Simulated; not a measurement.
## LiFePO₄: checking a database structure before trusting its electric field gradients

The cell is an entry of the Crystallography Open Database (COD), taken as it stands.

```xyz
28
Lattice="10.0860 0.0000 0.0000 0.0000 5.9390 0.0000 0.0000 0.0000 4.7870" Properties=species:S:1:pos:R:3 pbc="T T T"
Li    0.0000    0.0000    0.0000
Li    0.0000    2.9695    0.0000
Li    5.0430    0.0000    2.3935
Li    5.0430    2.9695    2.3935
Fe    2.8019    4.4543    0.1331
Fe    7.2841    1.4848    4.6539
Fe    2.2411    1.4848    2.5266
Fe    7.8449    4.4543    2.2604
P     0.9804    4.4543    2.7923
P     9.1056    1.4848    1.9947
P     4.0626    1.4848    0.3988
P     6.0234    4.4543    4.3882
O     0.5608    4.4543    1.1967
O     9.5252    1.4848    3.5903
O     4.4822    1.4848    3.5903
O     5.6038    4.4543    1.1967
O     4.4822    4.4543    3.5903
O     5.6038    1.4848    1.1967
O     0.5608    1.4848    1.1967
O     9.5252    4.4543    3.5903
O     1.6813    5.7739    3.8564
O     8.4047    2.8044    0.9306
O     3.3617    0.1651    1.4629
O     6.7243    3.1346    3.3241
O     8.4047    0.1651    0.9306
O     1.6813    3.1346    3.8564
O     6.7243    5.7739    3.3241
O     3.3617    2.8044    1.4629
```

Sites (sets of like atoms) are named by element and the number of their first atom in this list.

All values are calculated (DFT, PBE, plane waves and PAW, scalar-relativistic, collinear spin, 420 eV cutoff, Γ-centred 3×4×5 k-points, Fermi–Dirac smearing 0.02 eV), not measured. Start moments as typed (μB): 4 on each Fe, none on the rest.

Task: Do the atoms and the cell lie near the calculated equilibrium?

Result: No. The largest force is 4.9 eV/Å, on atom 13 (O: 1 P at 1.65 Å, 2 Li at 1.99 Å; also 2 Fe at 2.48–3.00 Å), and the pressure is -11.1 GPa, with principal stresses up to 20 GPa in size. Such values can come from imprecise or misplaced coordinates, missing atoms or a wrong setting of the space group; the run alone doesn't tell which, and gradients calculated on this entry can't be taken for those of the compound at ambient conditions.

Run time: the run behind this (28 atoms in its input) took 33 s (wall time) on 4 threads of Intel Xeon 6975P-C (Granite Rapids), with a peak memory of 1.8 GiB. Launch command: `dft run input.yaml --threads 4 --pin off --max-ram 8192MiB --backend cpu --events-out ev --progress --plain --runs-dir out`. The host was shared, so the time is rough. The program was a development build.
